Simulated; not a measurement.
## How much do the gradients of Li2Se with Te replacing Se depend on the method?

Cell: a supercell of Li2Se (antifluorite type, Fm-3m) built from a computed structure from the Materials Project (it need not be an observed phase), with the ions relaxed around the defect (PBE).

Space group Fm-3m (No. 225); a = 11.9042 Å.

| site | Wyckoff | site symmetry | x | y | z |
| --- | --- | --- | --- | --- | --- |
| Li1 | 32f | .3m | 0.3757 | 0.3757 | 0.3757 |
| Li4 | 32f | .3m | 0.8704 | 0.6296 | 0.6296 |
| Te | 4a | m-3m | 0.0000 | 0.0000 | 0.0000 |
| Se18 | 24d | m.mm | 0.2500 | 0.2500 | 0.0000 |
| Se24 | 4b | m-3m | 0.5000 | 0.5000 | 0.5000 |

One atom of each set is listed; the run and its k-mesh use a cell of 24 atoms with edges of 8.42, 8.42, 8.42 Å.

First run. Level of theory: DFT, PBE, plane waves and PAW, scalar-relativistic, 420 eV cutoff, Γ-centred 3×3×3 k-points, Fermi–Dirac smearing 0.01 eV.

```csv
site,V_zz (10²¹ V/m²),η
Li4,0.010,0.00
Te,0.00,–
Se18,-2.58,0.33
```

Second run. The same atoms and settings, except that the functional is r2SCAN and the cutoff is 500 eV.

Task: What does the second run give?

Result: 

```
site   V_zz     η  change of V_zz
 Li4  0.026  0.00           +0.02
  Te   0.00     –            0.00
Se18  -2.63  0.32           -0.05
```

The largest change of V_zz is on Se18, from -2.58 to -2.63. In per cent, |V_zz| changes by +2 on Se (all sites that start above 0.5). Other sites with |V_zz| of 0.02 or less aren't listed.

The defect repeats with the cell of 24 atoms, so it feels its images: sites between two images don't show the values beside a lone defect, and zeros or small values of η there can come from the images' arrangement. The relaxation keeps the site symmetry m-3m of the start, so the impurity can't leave its site; a start off the site could end lower.
For the second run: Without spin–orbit coupling the gradients at and beside Te can be off by some per cent, at some sites by more.

Time and hardware: of two timed runs behind this (inputs of 24 atoms), the shorter needed 84 s of wall time and the longer 2 min, on one thread of Arm Neoverse N1. Launch command: `dft run input.yaml --threads 1 --pin off --max-ram 3072MiB --backend cpu --events-out ev --progress --plain --runs-dir out`. The hosts were shared, so the times are rough. The program was a development build.
